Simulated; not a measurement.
# In2Bi: frozen-core PAW against all-electron methods

```
In Bi
1.0
     5.47600    0.00000    0.00000
    -2.73800    4.74236    0.00000
     0.00000    0.00000    6.54000
In Bi
4 2
Direct
  0.00000 0.00000 0.00000
  0.00000 0.00000 0.50000
  0.33333 0.66667 0.75000
  0.66667 0.33333 0.25000
  0.33333 0.66667 0.25000
  0.66667 0.33333 0.75000
```

Atom numbers follow the list: In1, In2, In3, In4, Bi5, Bi6.

The cell is COD entry 1527697, as deposited and not checked against the literature; nothing was relaxed.

Spin–orbit coupling is left out, though it moves levels of the heavy atoms by tenths of an eV or more.

All numbers are computed: DFT, PBE, PAW with the program's default frozen-core files, scalar-relativistic; DFT, PBE, all-electron LAPW, scalar-relativistic.

For PAW: a Γ-centred 6×6×5 k mesh, Fermi–Dirac smearing of 0.05 eV, cutoff 420 eV, no spin polarisation. LAPW targets a basis error of 1 meV/atom. The runs share mesh, smearing and spin set-up. Plane-wave (PAW) pressures include the program's estimate of the Pulay term.

Stress and pressure are positive in compression.

Levels count from the Fermi level.

PAW results:

```json
{"quantity": "pressure (GPa)", "PAW": "2.33"}
{"quantity": "stress xx (GPa)", "PAW": "2.62"}
{"quantity": "stress zz (GPa)", "PAW": "1.76"}
{"quantity": "highest filled level at L (eV)", "PAW": "-0.174"}
{"quantity": "lowest empty level at L (eV)", "PAW": "0.789"}
{"quantity": "highest filled level at A (eV)", "PAW": "-0.218"}
{"quantity": "lowest empty level at A (eV)", "PAW": "3.622"}
{"quantity": "highest filled level at M (eV)", "PAW": "-1.214"}
{"quantity": "lowest empty level at M (eV)", "PAW": "1.507"}
```

Task: What does all-electron LAPW give for the same quantities?

Result: 
| quantity | LAPW |
| --- | --- |
| pressure (GPa) | 2.34 |
| stress xx (GPa) | 2.63 |
| stress zz (GPa) | 1.77 |
| highest filled level at L (eV) | -0.174 |
| lowest empty level at L (eV) | 0.789 |
| highest filled level at A (eV) | -0.217 |
| lowest empty level at A (eV) | 3.622 |
| highest filled level at M (eV) | -1.215 |
| lowest empty level at M (eV) | 1.507 |

Time and hardware: of two timed runs behind this (inputs of 6 atoms), the shorter needed 17 s of wall time and the longer 2.7 min, on 2 threads (processor not recorded). The program was a development build.
